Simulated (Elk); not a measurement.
## Magneto-optics of GdMg3 (Fm-3m)

```
CELL_PARAMETERS angstrom
0.00000 3.65500 3.65500
3.65500 0.00000 3.65500
3.65500 3.65500 0.00000
ATOMIC_POSITIONS crystal
Gd 0.00000 0.00000 0.00000
Mg 0.50000 0.50000 0.50000
Mg 0.25000 0.25000 0.25000
Mg 0.75000 0.75000 0.75000
```

Geometry: a structure as deposited in COD; nothing is relaxed.

Functional, mesh and filling: LDA, 5×5×5 k mesh, Fermi–Dirac smearing of 0.03 eV. Elk is version 11.2.3 with local patches, all-electron APW+lo. Site moments are integrated in spheres about the atoms. Seed fields start moments on Gd1↑.

Spin–orbit coupling is on, with moments along z. The ground state is converged again, to looser thresholds, on a 8×8×8 mesh, where the moments are read and the optical conductivity of independent particles is summed with a Lorentzian width of 0.3 eV and a Drude term of the same width. θ + iε = −σxy/(σxx √(1 + 4πiσxx/ω)) for light along z, polarised along x, and the spin magnetisation along +z, which has the majority spins' angular momentum along −z.

```json
{"ħω (eV)": "0.30", "rotation θ (°)": "-0.044", "ellipticity ε (°)": "+0.056", "Re σxx (10¹⁵ s⁻¹)": "4.48", "ω Im σxy (10³⁰ s⁻²)": "+0.007"}
{"ħω (eV)": "0.60", "rotation θ (°)": "-0.091", "ellipticity ε (°)": "+0.059", "Re σxx (10¹⁵ s⁻¹)": "4.10", "ω Im σxy (10³⁰ s⁻²)": "+0.022"}
{"ħω (eV)": "0.90", "rotation θ (°)": "-0.123", "ellipticity ε (°)": "+0.038", "Re σxx (10¹⁵ s⁻¹)": "4.45", "ω Im σxy (10³⁰ s⁻²)": "+0.058"}
{"ħω (eV)": "1.20", "rotation θ (°)": "-0.169", "ellipticity ε (°)": "-0.025", "Re σxx (10¹⁵ s⁻¹)": "4.21", "ω Im σxy (10³⁰ s⁻²)": "+0.123"}
{"ħω (eV)": "1.50", "rotation θ (°)": "-0.073", "ellipticity ε (°)": "-0.034", "Re σxx (10¹⁵ s⁻¹)": "4.12", "ω Im σxy (10³⁰ s⁻²)": "+0.066"}
{"ħω (eV)": "1.80", "rotation θ (°)": "-0.115", "ellipticity ε (°)": "-0.043", "Re σxx (10¹⁵ s⁻¹)": "4.23", "ω Im σxy (10³⁰ s⁻²)": "+0.115"}
{"ħω (eV)": "2.10", "rotation θ (°)": "-0.038", "ellipticity ε (°)": "-0.032", "Re σxx (10¹⁵ s⁻¹)": "3.99", "ω Im σxy (10³⁰ s⁻²)": "+0.043"}
{"ħω (eV)": "2.39", "rotation θ (°)": "-0.098", "ellipticity ε (°)": "+0.020", "Re σxx (10¹⁵ s⁻¹)": "3.90", "ω Im σxy (10³⁰ s⁻²)": "+0.087"}
{"ħω (eV)": "2.69", "rotation θ (°)": "-0.129", "ellipticity ε (°)": "-0.026", "Re σxx (10¹⁵ s⁻¹)": "4.12", "ω Im σxy (10³⁰ s⁻²)": "+0.150"}
{"ħω (eV)": "2.99", "rotation θ (°)": "-0.092", "ellipticity ε (°)": "-0.052", "Re σxx (10¹⁵ s⁻¹)": "4.04", "ω Im σxy (10³⁰ s⁻²)": "+0.122"}
{"ħω (eV)": "3.29", "rotation θ (°)": "-0.086", "ellipticity ε (°)": "-0.055", "Re σxx (10¹⁵ s⁻¹)": "3.75", "ω Im σxy (10³⁰ s⁻²)": "+0.108"}
{"ħω (eV)": "3.59", "rotation θ (°)": "-0.022", "ellipticity ε (°)": "-0.028", "Re σxx (10¹⁵ s⁻¹)": "3.61", "ω Im σxy (10³⁰ s⁻²)": "+0.025"}
{"ħω (eV)": "3.89", "rotation θ (°)": "-0.107", "ellipticity ε (°)": "+0.029", "Re σxx (10¹⁵ s⁻¹)": "3.48", "ω Im σxy (10³⁰ s⁻²)": "+0.150"}
{"ħω (eV)": "4.19", "rotation θ (°)": "-0.112", "ellipticity ε (°)": "-0.059", "Re σxx (10¹⁵ s⁻¹)": "3.17", "ω Im σxy (10³⁰ s⁻²)": "+0.121"}
{"ħω (eV)": "4.49", "rotation θ (°)": "-0.091", "ellipticity ε (°)": "-0.058", "Re σxx (10¹⁵ s⁻¹)": "2.54", "ω Im σxy (10³⁰ s⁻²)": "+0.063"}
{"ħω (eV)": "4.79", "rotation θ (°)": "-0.048", "ellipticity ε (°)": "-0.084", "Re σxx (10¹⁵ s⁻¹)": "2.17", "ω Im σxy (10³⁰ s⁻²)": "-0.007"}
{"ħω (eV)": "5.09", "rotation θ (°)": "-0.038", "ellipticity ε (°)": "-0.038", "Re σxx (10¹⁵ s⁻¹)": "2.03", "ω Im σxy (10³⁰ s⁻²)": "+0.010"}
{"ħω (eV)": "5.39", "rotation θ (°)": "-0.033", "ellipticity ε (°)": "-0.056", "Re σxx (10¹⁵ s⁻¹)": "1.88", "ω Im σxy (10³⁰ s⁻²)": "-0.008"}
{"ħω (eV)": "5.69", "rotation θ (°)": "+0.017", "ellipticity ε (°)": "+0.002", "Re σxx (10¹⁵ s⁻¹)": "1.62", "ω Im σxy (10³⁰ s⁻²)": "-0.011"}
{"ħω (eV)": "5.99", "rotation θ (°)": "-0.046", "ellipticity ε (°)": "+0.092", "Re σxx (10¹⁵ s⁻¹)": "1.32", "ω Im σxy (10³⁰ s⁻²)": "+0.093"}
{"ħω (eV)": "6.29", "rotation θ (°)": "-0.172", "ellipticity ε (°)": "+0.004", "Re σxx (10¹⁵ s⁻¹)": "1.16", "ω Im σxy (10³⁰ s⁻²)": "+0.094"}
{"ħω (eV)": "6.59", "rotation θ (°)": "-0.087", "ellipticity ε (°)": "-0.039", "Re σxx (10¹⁵ s⁻¹)": "1.06", "ω Im σxy (10³⁰ s⁻²)": "+0.017"}
{"ħω (eV)": "6.88", "rotation θ (°)": "-0.102", "ellipticity ε (°)": "-0.006", "Re σxx (10¹⁵ s⁻¹)": "0.89", "ω Im σxy (10³⁰ s⁻²)": "+0.038"}
```

**Question.** What spin and orbital moments go with this spectrum?

**Answer.** Site moments (μB): Gd1 6.85, Mg2 -0.01, Mg3 0.00, Mg4 0.00. Cell moment 6.91 μB. Orbital moments in the spheres (μB, signed like the spin moments): Gd1 +0.355, Mg2 -0.001, Mg3 -0.001, Mg4 -0.001.

Elk makes no search for lower states. An unnamed-code run of the same cell ends with similar spin moments, but no second code checked the orbital moments or the optical spectrum, which moves with the basis, the empty states and the mesh. Without U a semilocal functional puts the f levels too near the Fermi level, which can change moments and the order of magnetic states; site and cell moments are spin moments. With open f shells a run can end in a state that isn't the lowest. Elk adds the coupling by second variation, which makes splittings of heavy p states low. None of this fixes the real material's magnetic order: only patterns that fit the cell were computed, at zero temperature, with a functional that can overstate moments.

Time and hardware: the Elk run behind this (4 atoms in its input) took 5.5 min on 2 threads of Arm Neoverse V1. Launch command: `OMP_NUM_THREADS=2 elk`. The host was shared, so the time is rough.
